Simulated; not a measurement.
## CuPd: strain energy, fitted

CuPd, Pm-3m, a = 2.961 Å. The structure is a COD entry; whether it is the stable form wasn't checked. The program: PBEsol, PAW, 420 eV, Γ-centred 18×18×18 mesh on 2 atoms, Gaussian smearing 0.10 eV; no spin polarisation. Series: uniaxial strain along c, with a, b and atoms relaxed; x is the strain in per cent. y is the free energy over the unstrained cell, V0 = 12.986 Å³/atom.

```
x (%) y (meV/atom)
 -3.0             ?
 -2.0          0.91
 -1.0          0.22
  0.0          0.00
  1.0          0.18
  2.0          0.69
  3.0          1.46
```

Fit y = c2 x² + c3 x³ to the other rows, turn c2 into a modulus, and predict the missing energy.

Least squares on the rows shown. y = 0.2010 x² − 0.01306 x³. In eV per unit strain² c2 is 2.010; this is Young's modulus along the axis (E = ½ Y V0 ε²): 2 × 2.010 × 160.2 / (12.986) = 50 GPa. Energies this small carry numerical noise of a few hundredths of a meV. At x = -3.0 the fit asked for gives 2.16 meV/atom. The run gave 2.12 meV/atom, so the fit is 0.04 meV/atom too high, a small miss on the scale of the series.

Wall-clock times with 2 atoms in the input, where recorded: PBEsol single point, 6.1 s; PBEsol cell relaxation (6 runs), 65 s to 1.7 min each. They ran on one thread of Arm Neoverse V2. The times give a sense of scale, and aren't a controlled comparison. The hosts were shared with other jobs. The program was a development build.
